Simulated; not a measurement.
Mg3Si2H4O9 — ¹⁷O NMR of the central transition

Cell: an entry of the Crystallography Open Database (COD) (listed for 753 K), ions relaxed with PBE at fixed cell.

```cif
data_Mg3Si2H4O9
_symmetry_space_group_name_H-M 'P31m'
_symmetry_Int_Tables_number 157
_cell_length_a 5.3320
_cell_length_b 5.3320
_cell_length_c 7.3320
_cell_angle_alpha 90.000
_cell_angle_beta 90.000
_cell_angle_gamma 120.000
loop_
_atom_site_label
_atom_site_type_symbol
_atom_site_symmetry_multiplicity
_atom_site_Wyckoff_symbol
_atom_site_fract_x
_atom_site_fract_y
_atom_site_fract_z
Mg Mg 3 c 0.3312 0.0000 0.4608
Si Si 2 b 0.3333 0.6667 0.0781
H6 H 3 c 0.6494 0.0000 0.7258
H9 H 1 a 0.0000 0.0000 0.1763
O10 O 2 b 0.3333 0.6667 0.2970
O12 O 3 c 0.5132 0.0000 0.9934
O15 O 3 c 0.6646 0.0000 0.5942
O18 O 1 a 0.0000 0.0000 0.3079
```

One atom of each set is listed.

Level of theory: DFT, PBE, plane waves and PAW, scalar-relativistic, 420 eV cutoff, Γ-centred 5×5×3 k-points, Fermi–Dirac smearing 0.02 eV.

¹⁷O has I = 5/2 and Q = -25.58 mb (Pyykkö 2018); at 18.8 T its Larmor frequency is ν₀ = 108.6 MHz. Only the quadrupole interaction is simulated: positions count from each site's isotropic chemical shift, and J coupling is left out, as are shift anisotropy and dipolar coupling, which fast spinning averages.

(1) Give C_Q, η, the quadrupolar product P_Q = |C_Q|(1 + η²/3)^½, the second-order isotropic shift and the breadth of the pattern (fast magic-angle spinning) for each O site.

## Answers

(1) 

| site | first shell | C_Q (MHz) | η | P_Q (MHz) | δ_QIS (ppm) | breadth (kHz) |
| --- | --- | --- | --- | --- | --- | --- |
| O10 | 1 Si at 1.61 Å, 3 Mg at 2.15 Å | -3.29 | 0.00 | 3.29 | -5.50 | 1.28 |
| O12 | 2 Si at 1.66 Å, angle 136°; also 1 H at 2.09 Å | -5.74 | 0.29 | 5.82 | -17.2 | 4.29 |
| O15 | 1 H at 0.97 Å, 3 Mg at 2.03 Å | -7.88 | 0.00 | 7.88 | -31.6 | 7.35 |
| O18 | 1 H at 0.96 Å, 3 Mg at 2.09 Å | -8.60 | 0.00 | 8.60 | -37.6 | 8.75 |

δ_QIS = −(ν_Q²/30ν₀²)[I(I+1) − 3/4](1 + η²/3) × 10⁶ ppm with ν_Q = 3|C_Q|/[2I(2I−1)]; it falls as 1/B₀² in ppm, and the breadth as 1/B₀ in kHz.

An axis of threefold or higher order runs through O10 and O18, so V_zz lies along it and η is zero. At O12 V_zz runs parallel to the line that joins its two neighbours (within 1°). At O15 V_zz points along its shortest bond, to H (within 1°).

The entry's hydrogen positions were far off; the other atoms hardly move on relaxation.

The relaxation (7 steps) took 88 s of wall time (89 s of CPU time) and 0.52 GiB at its peak, on 1 thread of Intel Xeon Platinum 8375C CPU @ 2.90GHz (Ice Lake) (x86_64; 90 cores open to the job, memory cap 2.5 GiB, no GPU), a shared host with a load of 0.7 a core.
